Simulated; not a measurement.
# CdO2 (P-3m1): notebook

Aim: see how the results for CdO2 move with the level of theory and the settings. Levels: LDA, r2SCAN. Tasks: band structure, single point, equation of state.

Everything below comes from runs of the program. Logs are shortened: lines on timing, memory, paths and dates and some standing lists are left out, and cuts for length are marked.

## 1. The structure

Symmetry: P-3m1, No. 164, trigonal system. The conventional cell has a = 3.476 Å, b = 3.476 Å, c = 4.148 Å, α = 90.00°, β = 90.00°, γ = 120.00°. Cd (site symmetry -3m) has 6 O at 2.25 Å as nearest neighbours. O (site symmetry 3m) has 3 Cd at 2.25 Å as nearest neighbours.

The cell comes from a database or a generator and needn't be the stable form of this composition.

## 2. Band structure, LDA

The input, input.yaml:

```yaml
crystal:
  lattice:
    - [3.4762295762, 0.0, 0.0]
    - [-1.7381147881, 3.0105031223, 0.0]
    - [0.0, 0.0, 4.148076]
  atoms:
    - { symbol: Cd, position: [0.0, 0.0, 0.0] }
    - { symbol: O, position: [0.3333333333, 0.6666666667, 0.244219] }
    - { symbol: O, position: [0.6666666667, 0.3333333333, 0.755781] }
hamiltonian:
  xc: lda
  pseudopotentials: { kind: paw }
kpoints:
  mp_grid: { grid: [9, 9, 7] }
  band_path:
    path:
      - [[0.0, 0.0, 0.0], [0.5, 0.0, 0.0], [0.3333333333, 0.3333333333, 0.0], [0.0, 0.0, 0.0], [0.0, 0.0, 0.5], [0.5, 0.0, 0.5], [0.3333333333, 0.3333333333, 0.5], [0.0, 0.0, 0.5]]
      - [[0.5, 0.0, 0.5], [0.5, 0.0, 0.0]]
      - [[0.3333333333, 0.3333333333, 0.0], [0.3333333333, 0.3333333333, 0.5]]
    npoints: 14
scf:
  occupations: { method: fermi_dirac, width: 0.05 }
  n_extra_bands: 7
output:
  forces: true
  stress: true
  eigenvalues: true
  fatbands: true
  write_density: true
  write_potential: true
  elf: true
  volumetric_format: npy
```

Potentials or basis: built-in PAW.

On the command line:

```
> dft run input.yaml --threads 2 --pin off --max-ram 5632MiB --backend cpu --events-out ev --progress --plain --runs-dir out
```

What it wrote:

```text
Warning: RAYON_NUM_THREADS=2 ignored (pool sized by the plan → 2); use --threads N
scf.n_extra_bands = 7 over 16 filled bands (N_el = 32.0): the run solves 23 bands
Engine: dft, aarch64-unknown-linux-gnu
Pseudopotentials: kind: paw
Pseudopotential: Cd, paw, valence charge 20, recommended cutoff 420 eV (normal), Cd.paw
Pseudopotential: O, paw, valence charge 6, recommended cutoff 420 eV (normal), O.paw
Functional definition: SPW92
  exchange = slater_x
  correlation = pw_c
Crystal: 3 atoms, lattice volume = 43.410 Å³
Basis set: ecut = 420 eV, 823 PW (Γ)
Bands: 23, of which v1, the nominal top of the filled ones, is band 16 counted from 1 (15 counted from 0)
Symmetry: 12 space group operations
Space group: P-3m1 (ITA 164), of the structure as read, at distance tolerance 3.5e-5 Å
k-points: 69 of 567
Non-local potential: Cd, projectors of the file, l = 0: 3, l = 1: 2, l = 2: 2, l = 3: 1
Non-local potential: O, projectors of the file, l = 0: 2, l = 1: 2, l = 2: 1
PAW form: soft (Blöchl's): semilocal exchange-correlation on the pseudo side does not see the compensation charge
PAW frozen core: Cd, regenerated for the run's functional, and the local potential with it (the file was generated under x = pbe(κ = 0.804, μ = 0.2195149727645171), c = pbe(β = 0.06672455060314922))
PAW frozen core: O, regenerated for the run's functional, and the local potential with it (the file was generated under x = pbe(κ = 0.804, μ = 0.2195149727645171), c = pbe(β = 0.06672455060314922))
PAW one-centre angular grid: Cd, 590 points (default); XC on 64 Gauss nodes
PAW one-centre angular grid: O, 110 points (default); XC on 64 Gauss nodes
Initial density: superposition of atomic densities (neutral atoms: chi_scale 0, normalization atom), corrected by the library's trained network
Initial wavefunctions: pseudopotential atomic-orbital guess
Functional: x = slater, c = lda
SCF iter   1: F=—  HF=-9222.798387 eV  |F-HF|=—  |Δ(HF+E_count)|=         —  Δρ=1.74e-2  dr2=9.28e-2  ethr=1.77e-3  ⟨swp⟩=5.9  Hψ=6844  notcnv=0  defer=19
preconditioner: auto → LDOS  [metal: Δε(μ)=0.018 eV  Ē_g=15.953 eV  σ=0.050 eV  W_gap=0.09  n_scr=20 (ndim 8)  ℏωp=27.6 eV  f_vac=0.105  D(μ)=4.49/eV (n_scr^D=58)  β→1.0]
SCF iter   2: F=—  HF=-9222.775402 eV  |F-HF|=—  |Δ(HF+E_count)|=   2.30e-2  Δρ=1.11e-2  dr2=2.23e-2  ethr=2.90e-4  ⟨swp⟩=2.1  Hψ=3251  notcnv=0  defer=86
SCF iter   3: F=—  HF=-9222.769246 eV  |F-HF|=—  |Δ(HF+E_count)|=   6.16e-3  Δρ=2.83e-3  dr2=2.55e-3  ethr=6.95e-5  ⟨swp⟩=2.0  Hψ=2931  notcnv=0  defer=86
SCF iter   4: F=—  HF=-9222.768724 eV  |F-HF|=—  |Δ(HF+E_count)|=   5.22e-4  Δρ=1.23e-3  dr2=5.39e-4  ethr=7.96e-6  ⟨swp⟩=2.0  Hψ=2178  notcnv=0  defer=86
SCF iter   5: F=—  HF=-9222.768648 eV  |F-HF|=—  |Δ(HF+E_count)|=   7.64e-5  Δρ=5.82e-4  dr2=1.50e-4  ethr=1.68e-6  ⟨swp⟩=1.2  Hψ=1548  notcnv=0  defer=86
SCF iter   6: F=—  HF=-9222.768611 eV  |F-HF|=—  |Δ(HF+E_count)|=   3.66e-5  Δρ=2.07e-4  dr2=2.61e-5  ethr=4.69e-7  ⟨swp⟩=2.6  Hψ=1975  notcnv=0  defer=86
SCF iter   7: F=—  HF=-9222.768634 eV  |F-HF|=—  |Δ(HF+E_count)|=   2.33e-5  Δρ=3.81e-5  dr2=4.08e-7  ethr=8.16e-8  ⟨swp⟩=2.3  Hψ=2176  notcnv=0  defer=86
SCF iter   8: F=-9222.768634 eV  HF=-9222.768634 eV  |F-HF|=7.69e-9  |Δ(HF+E_count)|=   6.59e-8  Δρ=7.03e-6  dr2=1.72e-8  ethr=3.13e-10  ⟨swp⟩=11.4  Hψ=9671  notcnv=0
SCF 1 converged in 8 iterations: F = -9222.768634 eV  dr2 = 1.72e-8
NSCF: frozen V_eff on 129 k-points
SCF converged after 8 iterations
Free energy (F): -9222.768634 eV
Harris-Foulkes:  -9222.768634 eV  (|F-HF|=7.69e-9)
Internal energy: -9222.728998 eV  (E = F + TS)
E sigma→0 (E₀):  -9222.748816 eV
Entropy (-TS):   -0.039636 eV (-13.212 meV/atom)
Fermi energy:    5.960817 eV
--- Per-component energies (eV) ---
  E_band       = -524.236792
  E_kinetic    = 839.044579
  E_local      = -4245.460864  (includes V_loc(G=0)·N_el)
  E_nonlocal   = 142.042656
  E_hartree    = 1875.605161
  E_xc         = -315.325990
  E_vxc        = -401.007187  (∫ρ·V_xc dr)
  E_paw        = -4237.931949  (= ΣΔE_a)
  E_vpaw       = -610.065808  (= ΣTr[D̂ρ^β])
  E_aug_tail   = 0.004673  (compensation charges beyond the density's cutoff)
  E_ewald      = -3281.667676
  E_core_change = 0.960412  (= ΣΔE_core)
  E_smearing   = -0.039636  (= −TS)
  E_closure    = 0.000000  (closes the sum)
  Σ components = -9222.768634   (vs F -9222.768634, Δ=0.00e0)
--- Forces (eV/Å), atoms counted from 1 ---
  atom   1  Cd     0.00000000     0.00000000     0.00000000
  atom   2  O     -0.00000000    -0.00000000    -0.49354277
  atom   3  O      0.00000000     0.00000000     0.49354277
  max |Σ_I F_I| component: 4.63e-18 eV/Å
--- Stress (GPa, compression-positive) ---
      -15.990755       0.000000      -0.000000
        0.000000     -15.990755      -0.000000
       -0.000000      -0.000000     -12.766892
  P = ⅓ Tr σ = -14.9161 GPa (-149.161 kbar)
--- Band table (eV; the first three rows and the last of 69) ---
  k-point 0: bands = ["-94.3187", "-55.4539", "-55.4466", "-55.4466", "-10.9267", "-9.4424", "-1.2706", "-1.2706", "-0.8920", "-0.2750", "-0.2750", "3.7797", "5.0034", "5.0034", "5.9012", "5.9012", "5.9966", "9.1057", "14.2174", "19.3308", "19.3308", "20.3377", "24.0837"]
  k-point 1: bands = ["-94.3187", "-55.4539", "-55.4466", "-55.4466", "-10.8736", "-9.5090", "-1.2675", "-1.2675", "-0.8377", "-0.2790", "-0.2790", "3.7989", "4.9526", "4.9526", "5.6870", "5.9609", "5.9609", "9.4824", "14.0489", "19.3506", "19.3506", "20.4309", "24.1556"]
  k-point 2: bands = ["-94.3187", "-55.4540", "-55.4466", "-55.4466", "-10.7311", "-9.6817", "-1.2605", "-1.2605", "-0.7108", "-0.2879", "-0.2879", "3.8799", "4.8550", "4.8550", "5.0720", "6.0794", "6.0794", "10.3042", "13.5212", "19.4093", "19.4093", "20.9502", "23.8863"]
  k-point 68: bands = ["-94.3183", "-55.4532", "-55.4517", "-55.4517", "-10.0141", "-10.0141", "-0.6742", "-0.6742", "-0.2199", "-0.2199", "-0.2083", "2.5076", "3.4224", "3.4224", "3.8888", "6.2736", "6.2736", "13.7512", "15.0651", "17.3346", "17.3346", "20.0327", "20.0327"]
```

Run time: 4.1 s. Hardware: 2 threads of Arm Neoverse V2, shared host; peak memory 0.34 GiB.

Results:

| Property | Result |
| --- | --- |
| Free energy | -9222.7686 eV |
| Pressure | -14.9 GPa |
| Largest force | 0.494 eV/Å |
| Band gap on the k mesh | none (metal or under the smearing width) |

Forces in eV/Å, atoms in the order of the input:
```
Cd   0.000  0.000  0.000
O    0.000  0.000 -0.494
O    0.000  0.000  0.494
```

Levels at the corners of the path, in eV from the Fermi level:
```
point  band 14  band 15  band 16  band 17  band 18  band 19
    Γ    -0.96    -0.06    -0.06     0.04     3.14     8.26
    M    -2.29    -1.55    -0.16     0.37     7.05     8.83
    K    -1.74    -1.23    -0.61    -0.61     7.34    10.56
    Γ    -0.96    -0.06    -0.06     0.04     3.14     8.26
    A    -1.18    -1.18     0.21     0.21     5.38     6.67
    L    -1.88    -0.60    -0.12    -0.09     7.26     8.10
    H    -2.57    -2.14     0.35     0.35     7.84     8.98
    A    -1.18    -1.18     0.21     0.21     5.38     6.67
    L    -1.88    -0.60    -0.12    -0.09     7.26     8.10
    M    -2.29    -1.55    -0.16     0.37     7.05     8.83
    K    -1.74    -1.23    -0.61    -0.61     7.34    10.56
    H    -2.57    -2.14     0.35     0.35     7.84     8.98
```

Caveat: the pressure holds a Pulay correction of +0.8 GPa for the finite cutoff; the PAW data sets come from PBE, with cores solved anew for the run's functional, which leaves a small shift of forces and pressure.

## 3. Single point, LDA, 13.60 Å³/atom (volume scaled by 0.94)

The input, input.yaml:

```yaml
crystal:
  lattice:
    - [3.4052662036, 0.0, 0.0]
    - [-1.7026331018, 2.9490470388, 0.0]
    - [0.0, 0.0, 4.0633976275]
  atoms:
    - { symbol: Cd, position: [0.0, 0.0, 0.0] }
    - { symbol: O, position: [0.3333333333, 0.6666666667, 0.244219] }
    - { symbol: O, position: [0.6666666667, 0.3333333333, 0.755781] }
hamiltonian:
  xc: lda
  pseudopotentials: { kind: paw }
kpoints:
  mp_grid: { grid: [9, 9, 7] }
scf:
  occupations: { method: fermi_dirac, width: 0.05 }
output:
  forces: true
  stress: true
  eigenvalues: true
  write_density: true
  write_potential: true
  elf: true
  volumetric_format: npy
```

Potentials or basis: built-in PAW.

On the command line:

```
> dft run input.yaml --threads 2 --pin off --max-ram 5632MiB --backend cpu --events-out ev --progress --plain --runs-dir out
```

Run time: 2.1 s. Hardware: 2 threads of Arm Neoverse V2, shared host; peak memory 0.33 GiB.

Results (log left out):

```yaml
Free_energy: -9222.9806 eV
Pressure: -10.9 GPa
Largest_force: 0.174 eV/Å
Band_gap_on_the_k_mesh: none (metal or under the smearing width)
```

Caveat: the pressure holds a Pulay correction of +0.8 GPa for the finite cutoff; the PAW data sets come from PBE, with cores solved anew for the run's functional, which leaves a small shift of forces and pressure.

## 4. Single point, LDA, 13.89 Å³/atom (volume scaled by 0.96)

input.yaml, as its differences from that of step 3:

```diff
@@ -2,5 +2,5 @@
   lattice:
-    - [3.4052662036, 0.0, 0.0]
-    - [-1.7026331018, 2.9490470388, 0.0]
-    - [0.0, 0.0, 4.0633976275]
+    - [3.4292477416, 0.0, 0.0]
+    - [-1.7146238708, 2.96981566, 0.0]
+    - [0.0, 0.0, 4.0920140466]
   atoms:
@@ -20,5 +20 @@
   eigenvalues: true
-  write_density: true
-  write_potential: true
-  elf: true
-  volumetric_format: npy
```

On the command line:

```
> dft run input.yaml --threads 2 --pin off --max-ram 5632MiB --backend cpu --events-out ev --progress --plain --runs-dir out
```

Run time: 1.6 s. Hardware: 2 threads of Arm Neoverse V2, shared host; peak memory 0.32 GiB.

Results (log left out):

```
Free energy            : -9222.9174 eV
Pressure               : -12.4 GPa
Largest force          : 0.290 eV/Å
Band gap on the k mesh : none (metal or under the smearing width)
```

Caveat: the pressure holds a Pulay correction of +0.8 GPa for the finite cutoff; the PAW data sets come from PBE, with cores solved anew for the run's functional, which leaves a small shift of forces and pressure.

## 5. Single point, LDA, 14.18 Å³/atom (volume scaled by 0.98)

input.yaml, as its differences from that of step 4:

```diff
@@ -2,5 +2,5 @@
   lattice:
-    - [3.4292477416, 0.0, 0.0]
-    - [-1.7146238708, 2.96981566, 0.0]
-    - [0.0, 0.0, 4.0920140466]
+    - [3.4528984734, 0.0, 0.0]
+    - [-1.7264492367, 2.9902977946, 0.0]
+    - [0.0, 0.0, 4.1202357249]
   atoms:
@@ -20 +20,5 @@
   eigenvalues: true
+  write_density: true
+  write_potential: true
+  elf: true
+  volumetric_format: npy
```

On the command line:

```
> dft run input.yaml --threads 2 --pin off --max-ram 5632MiB --backend cpu --events-out ev --progress --plain --runs-dir out
```

Run time: 2.1 s. Hardware: 2 threads of Arm Neoverse V2, shared host; peak memory 0.33 GiB.

The run converged. Its results:

| Item | Value |
| --- | --- |
| Free energy | -9222.8463 eV |
| Pressure | -13.8 GPa |
| Largest force | 0.396 eV/Å |
| Band gap on the k mesh | none (metal or under the smearing width) |

Caveat: the pressure holds a Pulay correction of +0.8 GPa for the finite cutoff; the PAW data sets come from PBE, with cores solved anew for the run's functional, which leaves a small shift of forces and pressure.

## 6. Single point, LDA, 14.47 Å³/atom

input.yaml, as its differences from that of step 5:

```diff
@@ -2,5 +2,5 @@
   lattice:
-    - [3.4528984734, 0.0, 0.0]
-    - [-1.7264492367, 2.9902977946, 0.0]
-    - [0.0, 0.0, 4.1202357249]
+    - [3.4762295762, 0.0, 0.0]
+    - [-1.7381147881, 3.0105031223, 0.0]
+    - [0.0, 0.0, 4.148076]
   atoms:
```

Potentials or basis: built-in PAW.

On the command line:

```
> dft run input.yaml --threads 2 --pin off --max-ram 5632MiB --backend cpu --events-out ev --progress --plain --runs-dir out
```

Run time: 2.2 s. Hardware: 2 threads of Arm Neoverse V2, shared host; peak memory 0.33 GiB.

It converged, with:

```yaml
Free_energy: -9222.7686 eV
Pressure: -14.9 GPa
Largest_force: 0.494 eV/Å
Band_gap_on_the_k_mesh: none (metal or under the smearing width)
```

Caveat: the pressure holds a Pulay correction of +0.8 GPa for the finite cutoff; the PAW data sets come from PBE, with cores solved anew for the run's functional, which leaves a small shift of forces and pressure.

## 7. Single point, LDA, 14.76 Å³/atom (volume scaled by 1.02)

input.yaml, as its differences from that of step 6:

```diff
@@ -2,5 +2,5 @@
   lattice:
-    - [3.4762295762, 0.0, 0.0]
-    - [-1.7381147881, 3.0105031223, 0.0]
-    - [0.0, 0.0, 4.148076]
+    - [3.499251635, 0.0, 0.0]
+    - [-1.7496258175, 3.0304408101, 0.0]
+    - [0.0, 0.0, 4.1755475026]
   atoms:
@@ -20,5 +20 @@
   eigenvalues: true
-  write_density: true
-  write_potential: true
-  elf: true
-  volumetric_format: npy
```

On the command line:

```
> dft run input.yaml --threads 2 --pin off --max-ram 5632MiB --backend cpu --events-out ev --progress --plain --runs-dir out
```

It took 1.7 s on 2 threads of Arm Neoverse V2, shared host; peak memory 0.33 GiB.

Results (log left out):

```
Free energy            : -9222.6849 eV
Pressure               : -15.9 GPa
Largest force          : 0.583 eV/Å
Band gap on the k mesh : none (metal or under the smearing width)
```

Caveat: the pressure holds a Pulay correction of +0.8 GPa for the finite cutoff; the PAW data sets come from PBE, with cores solved anew for the run's functional, which leaves a small shift of forces and pressure.

## 8. Single point, LDA, 15.05 Å³/atom (volume scaled by 1.04)

input.yaml, as its differences from that of step 7:

```diff
@@ -2,5 +2,5 @@
   lattice:
-    - [3.499251635, 0.0, 0.0]
-    - [-1.7496258175, 3.0304408101, 0.0]
-    - [0.0, 0.0, 4.1755475026]
+    - [3.521974685, 0.0, 0.0]
+    - [-1.7609873425, 3.0501195486, 0.0]
+    - [0.0, 0.0, 4.2026622072]
   atoms:
```

On the command line:

```
> dft run input.yaml --threads 2 --pin off --max-ram 5632MiB --backend cpu --events-out ev --progress --plain --runs-dir out
```

It took 1.8 s on 2 threads of Arm Neoverse V2, shared host; peak memory 0.33 GiB.

It converged, with:

```yaml
Free_energy: -9222.5964 eV
Pressure: -16.7 GPa
Largest_force: 0.666 eV/Å
Band_gap_on_the_k_mesh: none (metal or under the smearing width)
```

Caveat: the pressure holds a Pulay correction of +0.7 GPa for the finite cutoff; the PAW data sets come from PBE, with cores solved anew for the run's functional, which leaves a small shift of forces and pressure.

## 9. Single point, LDA, 15.34 Å³/atom (volume scaled by 1.06)

input.yaml, as its differences from that of step 8:

```diff
@@ -2,5 +2,5 @@
   lattice:
-    - [3.521974685, 0.0, 0.0]
-    - [-1.7609873425, 3.0501195486, 0.0]
-    - [0.0, 0.0, 4.2026622072]
+    - [3.5444082496, 0.0, 0.0]
+    - [-1.7722041248, 3.0695475854, 0.0]
+    - [0.0, 0.0, 4.229431478]
   atoms:
```

Potentials or basis: built-in PAW.

On the command line:

```
> dft run input.yaml --threads 2 --pin off --max-ram 5632MiB --backend cpu --events-out ev --progress --plain --runs-dir out
```

It took 1.8 s on 2 threads of Arm Neoverse V2, shared host; peak memory 0.33 GiB.

It converged, with:

```
Free energy            : -9222.5039 eV
Pressure               : -17.5 GPa
Largest force          : 0.742 eV/Å
Band gap on the k mesh : none (metal or under the smearing width)
```

Caveat: the pressure holds a Pulay correction of +0.7 GPa for the finite cutoff; the PAW data sets come from PBE, with cores solved anew for the run's functional, which leaves a small shift of forces and pressure.

## 10. Equation of state, LDA

No new run: the results of the series are fitted here.

What came out:

| Property | Result |
| --- | --- |
| Equilibrium volume | 12.29 Å³/atom (rough: see the caveat) |
| Bulk modulus at fixed shape and positions | 139 GPa (rough) |

Energy against volume, from the lowest point:
```tsv
volume (Å³/atom)	energy (meV/atom)
13.602	0.00
13.891	21.09
14.181	44.78
14.470	70.67
14.760	98.56
15.049	128.08
15.338	158.92
```

Caveat: the minimum lies near or beyond the end of the volumes run; the cell was scaled at fixed shape and fractional positions, which overstates the stiffness of a crystal with free parameters, most of all of layers and chains.

## 11. Band structure, r2SCAN

The input, input.yaml:

```yaml
crystal:
  lattice:
    - [3.4762295762, 0.0, 0.0]
    - [-1.7381147881, 3.0105031223, 0.0]
    - [0.0, 0.0, 4.148076]
  atoms:
    - { symbol: Cd, position: [0.0, 0.0, 0.0] }
    - { symbol: O, position: [0.3333333333, 0.6666666667, 0.244219] }
    - { symbol: O, position: [0.6666666667, 0.3333333333, 0.755781] }
hamiltonian:
  xc: r2scan
  pseudopotentials: { kind: paw }
kpoints:
  mp_grid: { grid: [9, 9, 7] }
  band_path:
    path:
      - [[0.0, 0.0, 0.0], [0.5, 0.0, 0.0], [0.3333333333, 0.3333333333, 0.0], [0.0, 0.0, 0.0], [0.0, 0.0, 0.5], [0.5, 0.0, 0.5], [0.3333333333, 0.3333333333, 0.5], [0.0, 0.0, 0.5]]
      - [[0.5, 0.0, 0.5], [0.5, 0.0, 0.0]]
      - [[0.3333333333, 0.3333333333, 0.0], [0.3333333333, 0.3333333333, 0.5]]
    npoints: 14
scf:
  occupations: { method: fermi_dirac, width: 0.05 }
  n_extra_bands: 7
output:
  forces: true
  stress: true
  eigenvalues: true
  fatbands: false
  write_density: true
  write_potential: true
  elf: true
  volumetric_format: npy
```

On the command line:

```
> dft run input.yaml --threads 2 --pin off --max-ram 5632MiB --backend cpu --events-out ev --progress --plain --runs-dir out
```

Wall time 7.6 s (2 threads of Arm Neoverse V2, shared host); peak memory 0.46 GiB.

The run converged. Its results:

* Free energy: -9399.8546 eV
* Pressure: -9.8 GPa
* Largest force: 0.248 eV/Å
* Band gap on the k mesh: none (metal or under the smearing width)

Forces on the atoms (eV/Å):
```
Cd   0.000  0.000  0.000
O    0.000  0.000 -0.248
O    0.000  0.000  0.248
```

Stress tensor (GPa, compression positive):
```
-10.09   0.00   0.00
  0.00 -10.09   0.00
  0.00   0.00  -9.15
```

Levels at the corners of the path, in eV from the Fermi level:
```
point  band 13  band 14  band 15  band 16  band 17  band 18  band 19  band 20
    Γ    -0.95    -0.95    -0.07    -0.07     0.03     3.88     9.19    14.58
    M    -2.33    -2.25    -1.55    -0.17     0.38     7.96     9.78    13.51
    K    -1.74    -1.74    -1.21    -0.61    -0.61     8.27    11.56    11.56
    Γ    -0.95    -0.95    -0.07    -0.07     0.03     3.88     9.19    14.58
    A    -1.55    -1.18    -1.18     0.20     0.20     6.18     7.48    14.78
    L    -3.25    -1.86    -0.59    -0.10    -0.09     8.25     8.98    11.72
    H    -2.58    -2.58    -2.10     0.35     0.35     8.86     9.86    12.53
    A    -1.55    -1.18    -1.18     0.20     0.20     6.18     7.48    14.78
    L    -3.25    -1.86    -0.59    -0.10    -0.09     8.25     8.98    11.72
    M    -2.33    -2.25    -1.55    -0.17     0.38     7.96     9.78    13.51
    K    -1.74    -1.74    -1.21    -0.61    -0.61     8.27    11.56    11.56
    H    -2.58    -2.58    -2.10     0.35     0.35     8.86     9.86    12.53
```

Caveat: the PAW data sets come from PBE, with cores solved anew for the run's functional, which leaves a small shift of forces and pressure.

## 12. Overview

```tsv
task	level	cutoff (eV)	points for each segment of the path	gap on the mesh (eV)	pressure (GPa)	largest force (eV/Å)
band structure	LDA	420	14	none	-14.9	0.49
equation of state	LDA	420	-	-	-	-
band structure	r2SCAN	500	14	none	-9.8	0.25
```

Alike in all rows: potentials or basis built-in PAW; no spin polarisation; cell as given; k mesh 9 × 9 × 7; smearing fermi-dirac 0.05 eV.

Caveats: the PAW data sets come from PBE, with cores solved anew for the run's functional, which leaves a small shift of forces and pressure (some runs); the minimum lies near or beyond the end of the volumes run (some runs); the cell was scaled at fixed shape and fractional positions, which overstates the stiffness of a crystal with free parameters, most of all of layers and chains (some runs).

Total energies depend on the potentials used, so only differences within one code and one set of settings carry meaning.
